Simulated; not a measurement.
## Strain response of SbPd

These are results of DFT PBEsol, scalar-relativistic, plane waves, PAW, not measurements. Settings: 420 eV cutoff, 12×12×10 k-mesh, Gaussian smearing of 0.10 eV, no spin polarisation.

The relaxed crystal:

```xyz
4
Lattice="4.0879 0.0000 0.0000 -2.0439 3.5402 0.0000 0.0000 0.0000 5.5713" Properties=species:S:1:pos:R:3 pbc="T T T"
Sb    0.0000    2.3601    1.3928
Sb    2.0439    1.1801    4.1785
Pd    0.0000    0.0000    0.0000
Pd    0.0000    0.0000    2.7857
```

Deformation: all cell vectors scaled alike, the atoms relaxed, all within the symmetry that the strain leaves. Energies are extrapolated to zero smearing.

```tsv
strain (%)	ΔE (meV/atom)	a (Å)	b (Å)	c (Å)
-3.0	70.2	3.965	3.965	5.404
-2.0	29.9	4.006	4.006	5.460
-1.0	7.2	4.047	4.047	5.516
+0.0	0.0	4.088	4.088	5.571
+1.0	6.6	4.129	4.129	5.627
+2.0	25.4	4.170	4.170	5.683
+3.0	54.8	4.211	4.211	5.738
```

(1) What stiffness (1/V) d²E/dε² at zero strain does a cubic fit over all points give?

Answers

(1) A cubic fit gives (1/V) d²E/dε² = 1105 GPa at zero strain (nine times the bulk modulus at fixed shape).

Cost: 7 of the runs behind this (PBEsol single point; inputs of 4 atoms) took 13 to 18 s of wall time each (median 15 s), on one thread of Arm Neoverse V1 or Arm Neoverse V2. The hosts were shared with other jobs. The program was a development build.
